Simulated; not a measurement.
# InGaAs2 (P-4m2): further runs, part 2 of 2

The steps go on from the part before.

### Step 7. Single point, LDA, 27.14 Å³/atom (volume scaled by 1.02)

File input.yaml:

```yaml
crystal:
  lattice:
    - [4.2529821572, 0.0, 0.0]
    - [0.0, 4.2529821572, 0.0]
    - [0.0, 0.0, 6.0016335746]
  atoms:
    - { symbol: In, position: [0.0, 0.0, 0.5] }
    - { symbol: As, position: [0.0, 0.5, 0.231525] }
    - { symbol: As, position: [0.5, 0.0, 0.768475] }
    - { symbol: Ga, position: [0.5, 0.5, 0.0] }
hamiltonian:
  xc: lda
  pseudopotentials: { kind: paw }
kpoints:
  mp_grid: { grid: [6, 6, 5] }
scf:
  occupations: { method: fermi_dirac, width: 0.05 }
output:
  forces: true
  stress: true
  eigenvalues: true
```

The run is started by

```sh
$ dft run input.yaml --threads 2 --pin off --max-ram 5632MiB --backend cpu --events-out ev --progress --plain --runs-dir out
```

Run time: 4.8 s. Hardware: 2 threads of Arm Neoverse V2, shared host; peak memory 0.38 GiB.

It converged, with:

* Free energy: -18712.2685 eV
* Pressure: -5.1 GPa
* Band gap on the k mesh: none (metal or under the smearing width)

Caveat: the PAW data sets come from PBE, with cores solved anew for the run's functional, which leaves a small shift of forces and pressure.

### Step 8. Single point, LDA, 27.67 Å³/atom (volume scaled by 1.04)

input.yaml, as its differences from that of step 7:

```diff
@@ -2,5 +2,5 @@
   lattice:
-    - [4.2529821572, 0.0, 0.0]
-    - [0.0, 4.2529821572, 0.0]
-    - [0.0, 0.0, 6.0016335746]
+    - [4.2805996983, 0.0, 0.0]
+    - [0.0, 4.2805996983, 0.0]
+    - [0.0, 0.0, 6.0406063132]
   atoms:
@@ -21 +21,5 @@
   eigenvalues: true
+  write_density: true
+  write_potential: true
+  elf: true
+  volumetric_format: npy
```

The run is started by

```sh
$ dft run input.yaml --threads 2 --pin off --max-ram 5632MiB --backend cpu --events-out ev --progress --plain --runs-dir out
```

Wall time 6.7 s (2 threads of Arm Neoverse V2, shared host); peak memory 0.4 GiB.

Results (log left out):

| Item | Value |
| --- | --- |
| Free energy | -18712.1953 eV |
| Pressure | -5.9 GPa |
| Largest force | 0.016 eV/Å |
| Band gap on the k mesh | none (metal or under the smearing width) |

Caveat: the PAW data sets come from PBE, with cores solved anew for the run's functional, which leaves a small shift of forces and pressure.

### Step 9. Single point, LDA, 28.20 Å³/atom (volume scaled by 1.06)

input.yaml, as its differences from that of step 8:

```diff
@@ -2,5 +2,5 @@
   lattice:
-    - [4.2805996983, 0.0, 0.0]
-    - [0.0, 4.2805996983, 0.0]
-    - [0.0, 0.0, 6.0406063132]
+    - [4.3078653997, 0.0, 0.0]
+    - [0.0, 4.3078653997, 0.0]
+    - [0.0, 0.0, 6.07908255]
   atoms:
@@ -21,5 +21 @@
   eigenvalues: true
-  write_density: true
-  write_potential: true
-  elf: true
-  volumetric_format: npy
```

Potentials or basis: built-in PAW.

The run is started by

```sh
$ dft run input.yaml --threads 2 --pin off --max-ram 5632MiB --backend cpu --events-out ev --progress --plain --runs-dir out
```

Wall time 5 s (2 threads of Arm Neoverse V2, shared host); peak memory 0.38 GiB.

It converged, with:

```yaml
Free_energy: -18712.1129 eV
Pressure: -6.5 GPa
Largest_force: 0.031 eV/Å
Band_gap_on_the_k_mesh: none (metal or under the smearing width)
```

Caveat: the PAW data sets come from PBE, with cores solved anew for the run's functional, which leaves a small shift of forces and pressure.

### Step 10. Equation of state, LDA

No new run: the results of the series are fitted here.

Results:

```yaml
Equilibrium_volume: "24.62 Å³/atom (rough: see the caveat)"
Bulk_modulus_at_fixed_shape_and_positions: 66 GPa (rough)
```

Energy against volume, from the lowest point:
| volume (Å³/atom) | energy (meV/atom) |
| --- | --- |
| 25.011 | 0.00 |
| 25.543 | 5.41 |
| 26.075 | 14.67 |
| 26.607 | 27.33 |
| 27.139 | 42.98 |
| 27.671 | 61.27 |
| 28.203 | 81.87 |

Caveat: the minimum lies near or beyond the end of the volumes run; the cell was scaled at fixed shape and fractional positions, which overstates the stiffness of a crystal with free parameters, most of all of layers and chains.

### Step 11. Band structure, r2SCAN

File input.yaml:

```yaml
crystal:
  lattice:
    - [4.2250012014, 0.0, 0.0]
    - [0.0, 4.2250012014, 0.0]
    - [0.0, 0.0, 5.962148]
  atoms:
    - { symbol: In, position: [0.0, 0.0, 0.5] }
    - { symbol: As, position: [0.0, 0.5, 0.231525] }
    - { symbol: As, position: [0.5, 0.0, 0.768475] }
    - { symbol: Ga, position: [0.5, 0.5, 0.0] }
hamiltonian:
  xc: r2scan
  pseudopotentials: { kind: paw }
kpoints:
  mp_grid: { grid: [6, 6, 5] }
  band_path:
    path:
      - [[0.0, 0.0, 0.0], [0.0, 0.5, 0.0], [0.5, 0.5, 0.0], [0.0, 0.0, 0.0], [0.0, 0.0, 0.5], [0.0, 0.5, 0.5], [0.5, 0.5, 0.5], [0.0, 0.0, 0.5]]
      - [[0.0, 0.5, 0.0], [0.0, 0.5, 0.5]]
      - [[0.5, 0.5, 0.0], [0.5, 0.5, 0.5]]
    npoints: 14
scf:
  occupations: { method: fermi_dirac, width: 0.05 }
  n_extra_bands: 10
output:
  forces: true
  stress: true
  eigenvalues: true
  fatbands: false
```

The run is started by

```sh
$ dft run input.yaml --threads 2 --pin off --max-ram 5632MiB --backend cpu --events-out ev --progress --plain --runs-dir out
```

Run time: 32 s. Hardware: 2 threads of Arm Neoverse V2, shared host; peak memory 0.7 GiB.

The run converged. Its results:

```yaml
Free_energy: -19132.7943 eV
Pressure: -2.3 GPa
Largest_force: 0.060 eV/Å
Band_gap_on_the_k_mesh: none (metal or under the smearing width)
```

Forces on the atoms (eV/Å):
```
In   0.000  0.000  0.000
As   0.000  0.000 -0.060
As   0.000  0.000  0.060
Ga   0.000  0.000  0.000
```

Stress tensor (GPa, compression positive):
```
-2.46  0.00  0.00
 0.00 -2.46  0.00
 0.00  0.00 -2.08
```

Levels at the corners of the path, in eV from the Fermi level:
| point | band 25 | band 26 | band 27 | band 28 | band 29 | band 30 | band 31 | band 32 |
| --- | --- | --- | --- | --- | --- | --- | --- | --- |
| Γ | -2.54 | -0.16 | -0.07 | -0.07 | -0.01 | 1.81 | 2.05 | 4.07 |
| X | -3.12 | -2.87 | -1.48 | -0.91 | 2.22 | 3.27 | 5.16 | 5.28 |
| M | -2.61 | -2.46 | -2.46 | -2.29 | 1.80 | 1.80 | 1.94 | 2.21 |
| Γ | -2.54 | -0.16 | -0.07 | -0.07 | -0.01 | 1.81 | 2.05 | 4.07 |
| Z | -1.90 | -1.90 | -1.26 | -1.26 | 2.05 | 2.26 | 3.11 | 3.44 |
| R | -1.45 | -1.10 | -1.07 | -0.83 | 0.77 | 1.32 | 4.60 | 4.85 |
| A | -3.20 | -3.12 | -3.00 | -3.00 | 4.38 | 4.50 | 4.72 | 4.72 |
| Z | -1.90 | -1.90 | -1.26 | -1.26 | 2.05 | 2.26 | 3.11 | 3.44 |
| X | -3.12 | -2.87 | -1.48 | -0.91 | 2.22 | 3.27 | 5.16 | 5.28 |
| R | -1.45 | -1.10 | -1.07 | -0.83 | 0.77 | 1.32 | 4.60 | 4.85 |
| M | -2.61 | -2.46 | -2.46 | -2.29 | 1.80 | 1.80 | 1.94 | 2.21 |
| A | -3.20 | -3.12 | -3.00 | -3.00 | 4.38 | 4.50 | 4.72 | 4.72 |

Caveat: spin-orbit coupling is left out, which moves the levels of the heavy elements; the PAW data sets come from PBE, with cores solved anew for the run's functional, which leaves a small shift of forces and pressure.

### Step 12. Overview

| task | level | cutoff (eV) | points for each segment of the path | gap on the mesh (eV) | pressure (GPa) | largest force (eV/Å) |
| --- | --- | --- | --- | --- | --- | --- |
| band structure | LDA | 420 | 14 | none | -4.3 | 0.02 |
| equation of state | LDA | 420 | - | - | - | - |
| band structure | r2SCAN | 500 | 14 | none | -2.3 | 0.06 |

Alike in all rows: potentials or basis built-in PAW; no spin polarisation; cell as given; k mesh 6 × 6 × 5; smearing fermi-dirac 0.05 eV.

Caveats: spin-orbit coupling is left out, which moves the levels of the heavy elements (some runs); the PAW data sets come from PBE, with cores solved anew for the run's functional, which leaves a small shift of forces and pressure (some runs); the minimum lies near or beyond the end of the volumes run (some runs); the cell was scaled at fixed shape and fractional positions, which overstates the stiffness of a crystal with free parameters, most of all of layers and chains (some runs).

Absolute energies hang on the potentials; compare differences alone.
